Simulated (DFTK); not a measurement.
ScAl:

```
Sc Al
1.0
     3.37035    0.00000    0.00000
     0.00000    3.37035    0.00000
     0.00000    0.00000    3.37035
Sc Al
1 1
Direct
  0.50000 0.50000 0.50000
  0.00000 0.00000 0.00000
```

The cell comes from a database or a generator and needn't be the stable form of this composition.

| Property | Result |
| --- | --- |
| Program | DFTK 0.8.2 |
| Task | single point |
| Functional | PBE |
| Potentials or basis | dojo.nc.sr.pbe.v0_4_1.standard.upf (PBE) |
| Cutoff | 1061 eV |
| k mesh | 8 × 8 × 8 |
| Occupations | fermi-dirac, width 0.05 eV |
| Spin | no spin polarisation |

On this cell: pressure 0.5 GPa; largest force zero by symmetry; band gap on the k mesh none (metal or under the smearing width).

The same run follows on a disturbed copy (atoms moved at random, drawn with an rms of 0.05 Å):

```
CELL_PARAMETERS angstrom
3.37035 0.00000 0.00000
0.00000 3.37035 0.00000
0.00000 0.00000 3.37035
ATOMIC_POSITIONS crystal
Sc 0.51060 0.50626 0.49755
Al 0.02527 0.99959 0.98962
```

What does the disturbed cell give?

The energy (extrapolated to zero smearing) moves by +4.6 meV/atom; pressure 0.6 GPa; largest force 0.302 eV/Å; band gap on the k mesh none (metal or under the smearing width).

Forces in eV/Å, atoms in the order of the input:
```
Sc   0.246 -0.113 -0.133
Al  -0.247  0.113  0.134
```

Stress tensor (GPa, compression positive):
```
 0.57 -0.06 -0.07
-0.06  0.60  0.03
-0.07  0.03  0.60
```

Of two timed runs behind this (PBE single point; inputs of 2 atoms), the shorter took 68 s of wall time and the longer 12 min, on one thread of Intel Xeon Platinum 8488C (Sapphire Rapids). Launch command: `julia --threads=1 run.jl`. The hosts were shared with other jobs, which can slow a run.
